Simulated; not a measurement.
Input and command of a calculation (plane waves; scalar-relativistic PAW potentials unless the input names others):

```yaml
crystal:
  lattice:
    - [0.0, 2.1241565581, 2.1878812548]
    - [2.1241565581, 0.0, 2.1878812548]
    - [2.1241565581, 2.1241565581, 0.0]
  atoms:
    - { symbol: Co, position: [0.0, 0.0, 0.0], spin: 2.74 }
    - { symbol: O, position: [0.5, 0.5, 0.5], spin: 0.35 }
basis:
  ecutwfc: 420
kpoints:
  mp_grid: { grid: [24, 24, 24] }
hamiltonian:
  xc: b3-lyp
scf:
  occupations: { method: gaussian, width: 0.15 }
  max_iter: 100
output:
  forces: true
  eigenvalues: true
  stress: true
magnetization:
  spin_polarized: true
```

```bash
dft run input.yaml --threads 2 --pin off --max-ram 5120MiB --backend cpu --events-out ev --progress --plain --runs-dir out
```

Task: What will the program do with this input?

Result: The program refuses it, because of an unknown functional (hamiltonian.xc: "pbe" → "b3-lyp"; the functional meant is spelt b3lyp). With the sound run's settings it is accepted.

Abridged log:
```
Error: YAML parse error: error: line 14 column 7: hamiltonian.xc: unknown variant `b3-lyp`, expected one of `lda`, `lda-pw`, `pw92`, `pbe`, `pbesol`, `rpbe`, `revpbe`, `blyp`, `pbe0`, `revpbe0`, `b3lyp`, `b3lyp5`, `hse06`, `wpbeh`, `hiss`, `lc_wpbe`, `cam_b3lyp`, `hf`, `r2scan`, `r2scanh`, `r2scan0`, `r2scan50`
  --> <input>:14:7
   |
12 |   mp_grid: { grid: [24, 24, 24] }
13 | hamiltonian:
14 |   xc: b3-lyp
   |       ^ hamiltonian.xc: unknown variant `b3-lyp`, expected one of `lda`, `lda-pw`, `pw92`, `pbe`, `pbesol`, `rpbe`, `revpbe`, `blyp`, `pbe0`, `revpbe0`, `b3lyp`, `b3lyp5`, `hse06`, `wpbeh`, `hiss`, `lc_wpbe`, `cam_b3lyp`, `hf`, `r2scan`, `r2scanh`, `r2scan0`, `r2scan50`
15 | scf:
16 |   occupations: { method: gaussian, width: 0.15 }
   |
```